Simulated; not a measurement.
All numbers below come from DFT, PBE, PAW with the program's default frozen-core files, scalar-relativistic.

Each compound is held at the geometry listed; prototypes and MP cells needn't be known phases (conventional cell, sites, settings):

TaRu: P4/mmm, a = 3.05 Å, b = 3.05 Å, c = 3.39 Å, α = 90.00°, β = 90.00°, γ = 90.00°; Ta 1d (0.500 0.500 0.500), Ru 1a (0.000 0.000 0.000); COD 1523017, reported; 13×13×12 k mesh, smearing 0.08 eV, no spin
YbB2Ru3: P6/mmm, a = 5.45 Å, b = 5.45 Å, c = 3.00 Å, α = 90.00°, β = 90.00°, γ = 120.00°; Yb 1a (0.000 0.000 0.000), B 2c (0.333 0.667 0.000), Ru 3g (0.500 0.000 0.500); COD 4331432, reported; 7×7×11 k mesh, smearing 0.08 eV, no spin
LuB2Ru3: P6/mmm, a = 5.44 Å, b = 5.44 Å, c = 3.02 Å, α = 90.00°, β = 90.00°, γ = 120.00°; Lu 1a (0.000 0.000 0.000), B 2c (0.333 0.667 0.000), Ru 3g (0.500 0.000 0.500); COD 4331427, reported; 7×7×10 k mesh, smearing 0.03 eV, no spin
B2Ru: Pmmn, a = 2.86 Å, b = 4.64 Å, c = 4.04 Å, α = 90.00°, β = 90.00°, γ = 90.00°; B 4e (0.000 0.809 0.361), Ru 2a (0.000 0.000 0.849); COD 1510818, reported; 10×6×7 k mesh, smearing 0.03 eV, no spin

The all-electron partner is LAPW in the same program with basis error targets of 0.25 to 1 meV/atom; PAW takes its default cutoffs.

Where the f shell is localised, expect the real compound to differ from this run without U.

No spin–orbit coupling, which matters for the heavy atoms here.

The table gives the pressure from PAW less that from all-electron LAPW at the same cell and mesh.

| compound | ΔP | LAPW pressure |
| --- | --- | --- |
| TaRu (P4/mmm) | ? | 3.35 GPa |
| YbB2Ru3 (P6/mmm) | +0.04 GPa | 4.60 GPa |
| LuB2Ru3 (P6/mmm) | +0.04 GPa | 2.99 GPa |
| B2Ru (Pmmn) | +0.07 GPa | 1.80 GPa |

Fill in "ΔP" for the row "TaRu (P4/mmm)".

-0.09 GPa.

Run times: 8 timed runs behind this (inputs of 2 to 6 atoms) took 23 s to 4.5 min of wall time each (median 52 s), on 1 to 2 threads (processor not recorded). The program was a development build.
